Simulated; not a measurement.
**In2Bi**

```yaml
crystal:
  lattice:
    - [5.47600, 0.00000, 0.00000]
    - [-2.73800, 4.74236, 0.00000]
    - [0.00000, 0.00000, 6.54000]
  atoms:
    - { symbol: In, position: [0.00000, 0.00000, 0.00000] }
    - { symbol: In, position: [0.00000, 0.00000, 0.50000] }
    - { symbol: In, position: [0.33333, 0.66667, 0.75000] }
    - { symbol: In, position: [0.66667, 0.33333, 0.25000] }
    - { symbol: Bi, position: [0.33333, 0.66667, 0.25000] }
    - { symbol: Bi, position: [0.66667, 0.33333, 0.75000] }
```

Atom numbers follow the list: In1, In2, In3, In4, Bi5, Bi6.

The cell is COD entry 1527697, as deposited and not checked against the literature; nothing was relaxed.

No spin–orbit coupling, which matters for the heavy atoms here.

Methods: DFT, PBE, all-electron LAPW, scalar-relativistic; DFT, PBE, PAW with the program's default frozen-core files, scalar-relativistic.

For LAPW: a Γ-centred 6×6×5 k mesh, Fermi–Dirac smearing of 0.05 eV, basis error target 1 meV/atom, no spin polarisation. PAW takes a cutoff of 420 eV at this cell. The runs share mesh, smearing and spin set-up. Values come from LAPW unless marked.

```
Band gap                                          : none: bands cross the Fermi level, a metal
Stress xx, yy, zz (compression positive)          : 2.63, 2.63, 1.77 GPa
Density of states at the Fermi level (0.2 eV bin) : 3.46 states/eV per cell
Volume per atom                                   : 191.0 bohr³
```

Problem. Give the computed value. Pressure at this cell.

Solution. 23.4 kbar.

Problem. Give the computed value. Bader charges (from the PAW run).

Solution. In1 +0.14, In3 +0.15, Bi5 -0.30 e.

Problem. Löwdin charges (with 0.12 e of the cell spilling out of the atomic basis, so their sizes and signs hang on that basis): what does the calculation give?

Solution. In1 -0.03, In3 -0.11, Bi5 0.20 e.

Timing: of two timed runs behind this (inputs of 6 atoms), the shorter needed 17 s of wall time and the longer 2.7 min, on 2 threads (processor not recorded). The program was a development build.
